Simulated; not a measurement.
# VS$_{2}$ (P-3m1)

Theory: DFT PBE, scalar-relativistic, plane waves, PAW.

Settings: cutoff 420 eV, Γ-centred mesh 18×18×8 on the computed 3-atom cell, Gaussian smearing of 0.10 eV; collinear spin from starting moments 0.5 0.0 0.0 μB.

The structure is relaxed at this level of theory with its symmetry kept, and needn't be the ground state of this composition.

```cif
data_structure
_symmetry_space_group_name_H-M 'P 1'
_symmetry_Int_Tables_number 1
_cell_length_a 3.1909
_cell_length_b 3.1909
_cell_length_c 6.7570
_cell_angle_alpha 90.000
_cell_angle_beta 90.000
_cell_angle_gamma 120.000
_cell_volume 59.58
loop_
_atom_site_label
_atom_site_type_symbol
_atom_site_fract_x
_atom_site_fract_y
_atom_site_fract_z
_atom_site_occupancy
V1 V 0.00000 0.00000 0.00000 1
S1 S 0.66667 0.33333 0.78317 1
S2 S 0.33333 0.66667 0.21683 1
```

* Space group: P-3m1 (No. 164)
* Volume per atom: 19.86 Å³
* Formation energy from the elements' standard states (uncorrected): -0.872 eV/atom
* Kohn–Sham band gap: none (metal)
* Density of states at the Fermi level: 1.5 states/eV per cell
* Orbital (Löwdin) character within 0.5 eV of the Fermi level: V 3d 74 %, S 3p 23 %
* Bader charge by site (e): V (1 in the cell) 1.45, S (2 in the cell) -0.73
* Total moment: 0.47 μB per cell
* Moment by site (μB): V1 0.42

Moments started parallel, and an antiferromagnetic order may lie lower. The cell holds layers, chains or molecules and no dispersion correction was added, so their binding is poorly described.

Only this magnetic start was tried.

Another cell of VS2 relaxed alike, in P6_3/mmc, lies 15 meV/atom lower, so this cell isn't the stable form at this level.

It was relaxed from a Materials Project cell. Löwdin shares on free-atom orbitals overweight diffuse shells.

Timing: 3 of the runs behind this (inputs of 3 to 6 atoms) took 52 to 72 s of wall time each, on one thread of Intel Xeon Platinum 8488C (Sapphire Rapids). Launch command: `dft run input.yaml --threads 1 --pin off --max-ram 2560MiB --backend cpu --events-out ev --progress --plain --runs-dir out`. The hosts were shared, and the program was a development build.
